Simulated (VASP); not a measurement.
# AlAs (F-43m) in VASP: further runs

One crystal, AlAs, is run at these levels: PBE; tasks: dielectric tensor.

All numbers are computed with VASP 6.6.1; they aren't measurements. Logs are shortened: lines on timing, memory, paths and dates and some standing lists are left out, and cuts for length are marked.

## 1. Starting point

Symmetry: F-43m, No. 216, cubic system. Conventional cell: a = 5.661 Å, b = 5.661 Å, c = 5.661 Å, α = 90.00°, β = 90.00°, γ = 90.00°. Around As (site symmetry -43m) lie 4 Al at 2.45 Å. Al (site symmetry -43m) is surrounded by 4 As at 2.45 Å.

## 2. Dielectric tensor, PBE

The input, INCAR:

```
SYSTEM = AlAs
PREC = Accurate
ENCUT = 350
EDIFF = 1E-8
ISMEAR = 0
SIGMA = 0.01
LREAL = .False.
LASPH = .True.
NELM = 100
ALGO = Normal
ISIF = 2
LWAVE = .False.
LCHARG = .False.
GGA = PE
LEPSILON = .True.
```

The input, KPOINTS:

```
Automatic mesh
0
Gamma
  8 8 8
  0 0 0
```

The input, POSCAR:

```
AlAs
1.0
    0.0000000000      2.8304000000      2.8304000000
    2.8304000000      0.0000000000      2.8304000000
    2.8304000000      2.8304000000      0.0000000000
As Al
1 1
Direct
    0.7500000000      0.7500000000      0.7500000000
    0.0000000000      0.0000000000      0.0000000000
```

Potentials or basis: VASP PAW PBE potentials, release 64 (As, Al).

Command:

```console
$ cat potpaw_PBE.64/As/POTCAR potpaw_PBE.64/Al/POTCAR > POTCAR
$ mpirun -np 1 vasp_std > vasp.out
```

OUTCAR:

```text
SYSTEM = AlAs
   PREC = Accurate
   ENCUT = 350
   EDIFF = 1E-8
   ISMEAR = 0
   LREAL = .False.
   LASPH = .True.
   NELM = 100
   ISIF = 2
   GGA = PE
   LEPSILON = .True.

 Found     29 irreducible k-points:

 Following reciprocal coordinates:
            Coordinates               Weight
  0.000000  0.000000  0.000000      1.000000
  0.125000  0.000000  0.000000      8.000000
  0.250000  0.000000  0.000000      8.000000
  0.375000  0.000000  0.000000      8.000000
  0.500000  0.000000  0.000000      4.000000
  0.125000  0.125000  0.000000      6.000000
   k-points           NKPTS =     29   k-points in BZ     NKDIM =     29   number of bands    NBANDS=      8
   number of dos      NEDOS =    301   number of ions     NIONS =      2
   total plane-waves  NPLWV =  13824
   dimension x,y,z NGX =    24 NGY =   24 NGZ =   24
   dimension x,y,z NGXF=    48 NGYF=   48 NGZF=   48
   ions per type =               1   1
   NGX,Y,Z   is equivalent  to a cutoff of   9.97,  9.97,  9.97 a.u.
   NGXF,Y,Z  is equivalent  to a cutoff of  19.94, 19.94, 19.94 a.u.
 SYSTEM =  AlAs
   PREC   = accura    normal or accurate (medium, high low for compatibility)
   ISTART =      0    job   : 0-new  1-cont  2-samecut
   ICHARG =      2    charge: 1-file 2-atom 10-const
   ISPIN  =      1    spin polarized calculation?
   LNONCOLLINEAR =      F non collinear calculations
   LSORBIT =      F    spin-orbit coupling
   LASPH  =      T    aspherical Exc in radial PAW
   ENCUT  =  350.0 eV  25.72 Ry    5.07 a.u.   6.11  6.11  6.11*2*pi/ulx,y,z
   NELM   =    100;   NELMIN=  2; NELMDL= -5     # of ELM steps
   EDIFF  = 0.1E-07   stopping-criterion for ELM
   LREAL  =      F    real-space projection
   EDIFFG = 0.1E-06   stopping-criterion for IOM
   NSW    =      0    number of steps for IOM
   IBRION =     -1    ionic relax: 0-MD 1-quasi-New 2-CG
   NFREE  =      0    steps in history (QN), initial steepest desc. (CG)
   ISIF   =      2    stress and relaxation
   ISYM   =      2    0-nonsym 1-usesym 2-fastsym
   POTIM  = 0.5000    time-step for ionic-motion
   TEBEG  =    0.0;   TEEND  =   0.0 temperature during run
   PSTRESS=    0.0 pullay stress
   NELECT =       8.0000    total number of electrons
   NUPDOWN=      -1.0000    fix difference up-down
   EMIN   =  10.00;   EMAX   =-10.00  energy-range for DOS
   EFERMI =   0.00;   METHOD = LEGACY
   ISMEAR =     0;   SIGMA  =   0.01  broadening in eV -4-tet -1-fermi 0-gaus
   EFERMI_NEDOS =   21; number of points for ismear=-14 and -15
   IALGO  =     38    algorithm
[... 118 lines left out ...]
      4.24560      4.24560      4.24560         0.000000      0.000000      0.000000
      0.00000      0.00000      0.00000        -0.000000     -0.000000     -0.000000
 -----------------------------------------------------------------------------------
    total drift:                                0.000002      0.000002      0.000002

  FREE ENERGIE OF THE ION-ELECTRON SYSTEM (eV)
  ---------------------------------------------------
  free  energy   TOTEN  =        -9.3718020550 eV

  energy  without entropy=       -9.3718020550  energy(sigma->0) =       -9.37180206

 HEAD OF MICROSCOPIC STATIC DIELECTRIC TENSOR (INDEPENDENT PARTICLE, excluding Hartree and local field effects)
 ------------------------------------------------------
          10.331750     0.000000     0.000000
          -0.000000    10.331750    -0.000000
           0.000000    -0.000000    10.331750
 ------------------------------------------------------

 Free energy of the ion-electron system (eV)
  ---------------------------------------------------
  ---------------------------------------------------
  free energy    TOTEN  =        -1.21261348 eV

  energy without entropy =       -1.21261348

------------------------ aborting loop because EDIFF is reached ----------------------------------------

--------------------------------------- Ionic step        2  -------------------------------------------

------------------------ aborting loop because EDIFF is reached ----------------------------------------

--------------------------------------- Ionic step        3  -------------------------------------------

 Free energy of the ion-electron system (eV)
  ---------------------------------------------------
  ---------------------------------------------------
  free energy    TOTEN  =        -1.21261394 eV

  energy without entropy =       -1.21261394

------------------------ aborting loop because EDIFF is reached ----------------------------------------

 PIEZOELECTRIC TENSOR FIELD DIRECTION 3  (e Angst)
 -----------------------------------------------------------------------------
    -0.00054  1.88693  0.00000           (  0.00000 -0.04638  0.00000)
     1.88693 -0.00054  0.00000           ( -0.04638  0.00000  0.00000)
     0.00000  0.00000 -0.00047           (  0.00000  0.00000  0.00000)

 PIEZOELECTRIC TENSOR FIELD DIRECTION 3  (C/m^2)
 -----------------------------------------------------------------------------
    -0.00019  0.66664  0.00000
     0.66664 -0.00019  0.00000
     0.00000  0.00000 -0.00017

 MACROSCOPIC STATIC DIELECTRIC TENSOR (including local field effects in DFT)
 ------------------------------------------------------
           9.777285     0.000000    -0.000000
           0.000000     9.777285     0.000000
           0.000000    -0.000000     9.777285
 ------------------------------------------------------

 PIEZOELECTRIC TENSOR (including local field effects)  for field in x, y, z        (e  Angst)
          XX          YY          ZZ          XY          YZ          ZX
  --------------------------------------------------------------------------------
  x     0.00000    -0.00000     0.00000     0.00000     1.89174     0.00000
  y    -0.00000     0.00000     0.00000     0.00000     0.00000     1.89174
  z     0.00000    -0.00000     0.00000     1.89174     0.00000     0.00000

 PIEZOELECTRIC TENSOR (including local field effects)  for field in x, y, z        (C/m^2)
          XX          YY          ZZ          XY          YZ          ZX
  --------------------------------------------------------------------------------
  x     0.00000    -0.00000     0.00000     0.00000     0.66834     0.00000
  y    -0.00000     0.00000     0.00000     0.00000     0.00000     0.66834
  z     0.00000    -0.00000     0.00000     0.66834     0.00000     0.00000

 BORN EFFECTIVE CHARGES (including local field effects) (in |e|, cummulative output)
 ---------------------------------------------------------------------------------
 ion    1
    1    -2.14696     0.00000    -0.00000
    2     0.00000    -2.14696     0.00000
    3     0.00000     0.00000    -2.14696
 ion    2
    1     2.14696    -0.00000     0.00000
    2    -0.00000     2.14696     0.00000
    3    -0.00000    -0.00000     2.14696
```

OSZICAR:

```text
N       E                     dE             d eps       ncg     rms          rms(c)
DAV:   1     0.831148193823E+01    0.83115E+01   -0.24364E+03   472   0.527E+02
[... 13 lines left out ...]
RMM:   6    -0.121145663217E+01   -0.52636E-03   -0.54783E-05  2585   0.471E-02    0.147E-02
RMM:   7    -0.121253509155E+01   -0.10785E-02   -0.23371E-05  2445   0.353E-02    0.170E-03
RMM:   8    -0.121262372513E+01   -0.88634E-04   -0.10489E-06  2654   0.475E-03    0.499E-04
RMM:   9    -0.121261560959E+01    0.81155E-05   -0.13380E-07  2569   0.184E-03    0.147E-04
RMM:  10    -0.121261530243E+01    0.30717E-06   -0.28626E-07  2598   0.500E-04    0.559E-05
RMM:  11    -0.121261341054E+01    0.18919E-05   -0.26087E-07  2190   0.104E-04    0.120E-05
RMM:  12    -0.121261394195E+01   -0.53141E-06    0.29324E-10  1230   0.445E-05    0.195E-06
```

It took 43 s on 1 thread of Intel Xeon Platinum 8488C (Sapphire Rapids), shared host; peak memory 0.17 GiB.

These settings aren't checked as converged: the numbers below hold their error.

What came out:

| Quantity | Value |
| --- | --- |
| Band gap on the k mesh | 1.43 eV, indirect (least direct gap 2.06 eV) |
| Electronic dielectric tensor (diagonal) | 9.78 |
| Born charges (mean of the diagonal) | As -2.15; Al +2.15 e |

## 3. Dielectric tensor, PBE

Edit INCAR of step 2 so:

```diff
@@ -2,3 +2,3 @@
 PREC = Accurate
-ENCUT = 350
+ENCUT = 250
 EDIFF = 1E-8
```

The input, KPOINTS:

```
Automatic mesh
0
Gamma
  10 10 10
  0 0 0
```

POSCAR is that of step 2.

Potentials or basis: VASP PAW PBE potentials, release 64 (As, Al).

Command:

```console
$ cat potpaw_PBE.64/As/POTCAR potpaw_PBE.64/Al/POTCAR > POTCAR
$ mpirun -np 1 vasp_std > vasp.out
```

OUTCAR:

```text
SYSTEM = AlAs
   PREC = Accurate
   ENCUT = 250
   EDIFF = 1E-8
   ISMEAR = 0
   LREAL = .False.
   LASPH = .True.
   NELM = 100
   ISIF = 2
   GGA = PE
   LEPSILON = .True.

 Found     47 irreducible k-points:

 Following reciprocal coordinates:
            Coordinates               Weight
  0.000000  0.000000  0.000000      1.000000
  0.100000  0.000000  0.000000      8.000000
  0.200000  0.000000  0.000000      8.000000
  0.300000  0.000000  0.000000      8.000000
  0.400000  0.000000  0.000000      8.000000
  0.500000  0.000000  0.000000      4.000000
[... 207 lines left out ...]
    -0.00025  0.66021  0.00000
     0.66021 -0.00025  0.00000
     0.00000  0.00000 -0.00014

 MACROSCOPIC STATIC DIELECTRIC TENSOR (including local field effects in DFT)
 ------------------------------------------------------
           9.444175    -0.000000    -0.000000
           0.000000     9.444175    -0.000000
           0.000000     0.000000     9.444175
 ------------------------------------------------------

 PIEZOELECTRIC TENSOR (including local field effects)  for field in x, y, z        (e  Angst)
          XX          YY          ZZ          XY          YZ          ZX
  --------------------------------------------------------------------------------
  x     0.00000     0.00000     0.00000     0.00000     1.87233     0.00000
  y     0.00000    -0.00000     0.00000     0.00000     0.00000     1.87233
  z     0.00000     0.00000    -0.00000     1.87233     0.00000     0.00000

 PIEZOELECTRIC TENSOR (including local field effects)  for field in x, y, z        (C/m^2)
          XX          YY          ZZ          XY          YZ          ZX
  --------------------------------------------------------------------------------
  x     0.00000     0.00000     0.00000     0.00000     0.66148     0.00000
  y     0.00000    -0.00000     0.00000     0.00000     0.00000     0.66148
  z     0.00000     0.00000    -0.00000     0.66148     0.00000     0.00000

 BORN EFFECTIVE CHARGES (including local field effects) (in |e|, cummulative output)
 ---------------------------------------------------------------------------------
 ion    1
    1    -2.12738     0.00000     0.00000
    2     0.00000    -2.12738     0.00000
    3     0.00000     0.00000    -2.12738
 ion    2
    1     2.12738     0.00000     0.00000
    2     0.00000     2.12738     0.00000
    3     0.00000     0.00000     2.12738
```

stdout:

```text
POSCAR found type information on POSCAR AsAl
 POSCAR found :  2 types and       2 ions
 scaLAPACK will be used
 LDA part: xc-table for (Slater+PW92), standard interpolation
 POSCAR, INCAR and KPOINTS ok, starting setup
 FFT: planning ... GRIDC
 FFT: planning ... GRID_SOFT
 FFT: planning ... GRID
 WAVECAR not read
 entering main loop
 Linear response reoptimize wavefunctions to high precision
 Linear response G [H, r] |phi>, progress :
  Direction:   1
 Linear response G [H, r] |phi>, progress :
  Direction:   2
 Linear response G [H, r] |phi>, progress :
  Direction:   3
 Linear response to external field (no local field effect), progress :
  Direction:   1
 dielectric tensor                  component  1 :    11.994     6.217     1.177
 Linear response to external field (no local field effect), progress :
  Direction:   2
 dielectric tensor                  component  2 :     6.216    12.480    -1.494
 Linear response to external field (no local field effect), progress :
  Direction:   3
 dielectric tensor                  component  3 :     1.181    -1.494     5.521
 Linear response to external field, progress :
  Direction:   1
 dielectric tensor                  component  1 :     9.444     2.492     1.400
 Linear response to external field, progress :
  Direction:   2
 dielectric tensor                  component  2 :     2.231     9.444     1.401
 Linear response to external field, progress :
  Direction:   3
 dielectric tensor                  component  3 :     1.832     2.060     9.444
 Born effective charges drift removed
```

Wall time 55 s (1 thread of Intel Xeon Platinum 8488C (Sapphire Rapids), shared host); peak memory 0.18 GiB.

The run converged, but some of its settings lie outside the range that counts as converged, so its numbers aren't taken as properties of the crystal.

What came out:

| Item | Value |
| --- | --- |
| Band gap on the k mesh | 1.43 eV, indirect (least direct gap 2.06 eV) |
| Electronic dielectric tensor (diagonal) | 9.44 |
| Born charges (mean of the diagonal) | As -2.13; Al +2.13 e |

## 4. Dielectric tensor, PBE

Edit INCAR of step 3 so:

```diff
@@ -2,3 +2,3 @@
 PREC = Accurate
-ENCUT = 250
+ENCUT = 600
 EDIFF = 1E-8
```

The input, KPOINTS:

```
Automatic mesh
0
Gamma
  7 7 7
  0 0 0
```

POSCAR is that of step 3.

Potentials or basis: VASP PAW PBE potentials, release 64 (As, Al).

Command:

```console
$ cat potpaw_PBE.64/As/POTCAR potpaw_PBE.64/Al/POTCAR > POTCAR
$ mpirun -np 1 vasp_std > vasp.out
```

OUTCAR:

```text
SYSTEM = AlAs
   PREC = Accurate
   ENCUT = 600
   EDIFF = 1E-8
   ISMEAR = 0
   LREAL = .False.
   LASPH = .True.
   NELM = 100
   ISIF = 2
   GGA = PE
   LEPSILON = .True.

 Found     20 irreducible k-points:

 Following reciprocal coordinates:
            Coordinates               Weight
  0.000000  0.000000  0.000000      1.000000
  0.142857  0.000000  0.000000      8.000000
  0.285714  0.000000  0.000000      8.000000
  0.428571  0.000000  0.000000      8.000000
  0.142857  0.142857  0.000000      6.000000
  0.285714  0.142857  0.000000     24.000000
   k-points           NKPTS =     20   k-points in BZ     NKDIM =     20   number of bands    NBANDS=      8
   number of dos      NEDOS =    301   number of ions     NIONS =      2
   total plane-waves  NPLWV =  32768
   dimension x,y,z NGX =    32 NGY =   32 NGZ =   32
   dimension x,y,z NGXF=    64 NGYF=   64 NGZF=   64
   ions per type =               1   1
   NGX,Y,Z   is equivalent  to a cutoff of  13.29, 13.29, 13.29 a.u.
   NGXF,Y,Z  is equivalent  to a cutoff of  26.58, 26.58, 26.58 a.u.
 SYSTEM =  AlAs
   PREC   = accura    normal or accurate (medium, high low for compatibility)
   ISTART =      0    job   : 0-new  1-cont  2-samecut
   ICHARG =      2    charge: 1-file 2-atom 10-const
[... 178 lines left out ...]
  ---------------------------------------------------
  free energy    TOTEN  =        -1.26871583 eV

  energy without entropy =       -1.26871583

------------------------ aborting loop because EDIFF is reached ----------------------------------------

 PIEZOELECTRIC TENSOR FIELD DIRECTION 3  (e Angst)
 -----------------------------------------------------------------------------
    -0.00029  1.90650  0.00000           (  0.00000 -0.04790  0.00000)
     1.90650 -0.00029  0.00000           ( -0.04790  0.00000  0.00000)
     0.00000  0.00000 -0.00088           (  0.00000  0.00000  0.00000)

 PIEZOELECTRIC TENSOR FIELD DIRECTION 3  (C/m^2)
 -----------------------------------------------------------------------------
    -0.00010  0.67355  0.00000
     0.67355 -0.00010  0.00000
     0.00000  0.00000 -0.00031

 MACROSCOPIC STATIC DIELECTRIC TENSOR (including local field effects in DFT)
 ------------------------------------------------------
          10.180796     0.000000     0.000000
          -0.000000    10.180796     0.000000
           0.000000    -0.000000    10.180796
 ------------------------------------------------------

 PIEZOELECTRIC TENSOR (including local field effects)  for field in x, y, z        (e  Angst)
          XX          YY          ZZ          XY          YZ          ZX
  --------------------------------------------------------------------------------
  x     0.00000     0.00000     0.00000     0.00000     1.91321     0.00000
  y    -0.00000    -0.00000    -0.00000     0.00000    -0.00000     1.91321
  z     0.00000     0.00000     0.00000     1.91321     0.00000     0.00000

 PIEZOELECTRIC TENSOR (including local field effects)  for field in x, y, z        (C/m^2)
          XX          YY          ZZ          XY          YZ          ZX
  --------------------------------------------------------------------------------
  x     0.00000     0.00000     0.00000     0.00000     0.67593     0.00000
  y    -0.00000    -0.00000    -0.00000     0.00000    -0.00000     0.67593
  z     0.00000     0.00000     0.00000     0.67593     0.00000     0.00000

 BORN EFFECTIVE CHARGES (including local field effects) (in |e|, cummulative output)
 ---------------------------------------------------------------------------------
 ion    1
    1    -2.17448    -0.00000     0.00000
    2     0.00000    -2.17448     0.00000
    3     0.00000    -0.00000    -2.17448
 ion    2
    1     2.17448     0.00000    -0.00000
    2    -0.00000     2.17448     0.00000
    3    -0.00000     0.00000     2.17448
```

OSZICAR:

```text
N       E                     dE             d eps       ncg     rms          rms(c)
DAV:   1     0.157895301807E+02    0.15790E+02   -0.35738E+03   320   0.853E+02
[... 13 lines left out ...]
RMM:   6    -0.126749271470E+01   -0.54922E-03   -0.57859E-05  1732   0.497E-02    0.150E-02
RMM:   7    -0.126863270200E+01   -0.11400E-02   -0.24633E-05  1674   0.371E-02    0.188E-03
RMM:   8    -0.126872486903E+01   -0.92167E-04   -0.11511E-06  1807   0.507E-03    0.517E-04
RMM:   9    -0.126871859105E+01    0.62780E-05   -0.23337E-07  1765   0.195E-03    0.147E-04
RMM:  10    -0.126871724095E+01    0.13501E-05   -0.56376E-07  1756   0.537E-04    0.590E-05
RMM:  11    -0.126871545536E+01    0.17856E-05   -0.93834E-08  1552   0.112E-04    0.152E-05
RMM:  12    -0.126871582840E+01   -0.37303E-06    0.68654E-11   854   0.444E-05    0.302E-06
```

Wall time 66 s (1 thread of Intel Xeon Platinum 8488C (Sapphire Rapids), shared host); peak memory 0.24 GiB.

These settings aren't checked as converged: the numbers below hold their error.

What came out:

| Quantity | Value |
| --- | --- |
| Band gap on the k mesh | 1.54 eV, indirect (least direct gap 2.06 eV) |
| Electronic dielectric tensor (diagonal) | 10.18 |
| Born charges (mean of the diagonal) | As -2.17; Al +2.17 e |

Caveat: an odd mesh through Γ misses points on the zone boundary, where band edges often lie.
